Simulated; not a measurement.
## A plane-wave run on K2PtS2

Input file of the program:

```yaml
crystal:
  lattice:
    - [0.0, 0.0, 3.609304]
    - [4.710192, -3.559035, 1.804652]
    - [4.710192, 3.559035, -1.804652]
  atoms:
    - { symbol: K, position: [0.5, 0.692, 0.692] }
    - { symbol: K, position: [0.5, 0.308, 0.308] }
    - { symbol: Pt, position: [0.0, 0.0, 0.0] }
    - { symbol: S, position: [0.716, 0.784, 0.216] }
    - { symbol: S, position: [0.284, 0.216, 0.784] }
  symmetry: { tolerance: 0.0003 }
kpoints:
  mp_grid: { grid: [8, 8, 8], shift: [0, 0, 0] }
  band_path:
    path:
      - [0.0, 0.0, 0.0]
      - [0.0, -0.5, -0.5]
      - [-0.42660276, -0.71330138, -0.28669862]
      - [-0.57339724, -0.28669862, 0.28669862]
      - [0.0, 0.0, 0.0]
      - [0.0, 0.39273396, -0.39273396]
      - [0.0, -0.39273396, -0.60726604]
      - [0.0, -0.5, -0.5]
      - [0.0, 0.0, 0.0]
      - [-0.5, -0.5, 0.0]
      - [-0.5, -0.25, -0.25]
    npoints: 6
magnetization:
  spin_polarized: false
scf:
  occupations: { method: fermi_dirac }
  lower_state_search: "off"
  max_iter: 200
hamiltonian:
  pseudopotentials: { kind: paw }
  xc: r2scan
basis:
  ecutwfc: 500
  fft_grid_basis: typed
output:
  forces: true
  stress: true
  eigenvalues: true
  bader: true
  populations: true
  elf: true
  write_potential: true
  volumetric_format: npy
  dos:
    e_range: [-12, 8]
    de: 0.05
    projected: { site_lists: { K: [K], Pt: [Pt], S: [S] } }
checkpoint:
  read: saved_state
```

The run starts from an earlier solution of this cell. 

Excerpt of what it printed:

```
SCF iter   1: F=-17438.9877 eV  Δρ=8.39e-4  dr2=2.03e-4  dr2_τ=9.88e-4
SCF iter   2: F=-17438.9880 eV  Δρ=4.44e-4  dr2=6.38e-5  dr2_τ=7.24e-5
SCF iter   3: F=-17438.9880 eV  Δρ=8.53e-5  dr2=9.12e-6  dr2_τ=2.64e-6
SCF iter   4: F=-17438.9880 eV  Δρ=3.79e-5  dr2=1.47e-6  dr2_τ=3.43e-7
SCF iter   5: F=-17438.9880 eV  Δρ=1.30e-5  dr2=2.67e-7  dr2_τ=5.40e-8
SCF iter   6: F=-17438.9880 eV  Δρ=5.60e-6  dr2=5.26e-8  dr2_τ=1.59e-9
Free energy (F): -17438.9880 eV
Harris-Foulkes:  -17438.9880 eV  (|F-HF|=6.93e-9)
Internal energy: -17438.9878 eV  (E = F + TS)
E sigma→0 (E₀):  -17438.9879 eV
Entropy (-TS):   -0.0002 eV (-0.041 meV/atom)
Fermi energy:    7.9279 eV
--- Per-component energies (eV) ---
  E_band       = -583.2302
  E_kinetic    = 1363.1630
  E_local      = -4433.1571  (includes V_loc(G=0)·N_el)
  E_nonlocal   = 282.8681
  E_hartree    = 1706.0009
  E_xc         = -703.5932
  E_vxc        = -902.4663  (∫ρ·V_xc dr)
  E_paw        = -12274.8367  (= ΣΔE_a)
  E_vpaw       = -358.7638  (= ΣTr[D̂ρ^β])
  E_aug_tail   = 0.0001  (compensation charges beyond the density's cutoff)
  E_vtau       = 53.1153  (kinetic-family band-sum trace: ∫τ·v_τ [+ j·A + Jᵃ·Aᵃ] dr)
  E_ewald      = -3378.5896
  E_core_change = -0.8434  (= ΣΔE_core)
  E_smearing   = -0.0002  (= −TS)
--- Forces (eV/Å), atoms counted from 1 ---
  atom   1  K      0.0342     0.0000     0.0000
  atom   2  K     -0.0342     0.0000     0.0000
  atom   3  Pt     0.0000     0.0000     0.0000
  atom   4  S      0.0000     0.0152     0.0000
  atom   5  S      0.0000    -0.0152     0.0000
--- Stress (GPa, compression-positive) ---
       -0.1642       0.0000       0.0000
        0.0000      -0.0080       0.0000
        0.0000       0.0000       0.2819
  P = ⅓ Tr σ = 0.0365 GPa (0.365 kbar)
--- Bader charges: 5 sites ---
  site symbol  charge [e]  shift [e]
     0      K      0.8029     0.0000
     1      K      0.8029     0.0000
     2     Pt      0.0623     0.0089
     3      S     -0.8340     0.0044
     4      S     -0.8341     0.0044
```

Origin: a database entry at a rescaled volume.

Time and hardware: the run behind this (5 atoms in its input) took 1.9 min of wall time on one thread (processor not recorded). The program was a development build.
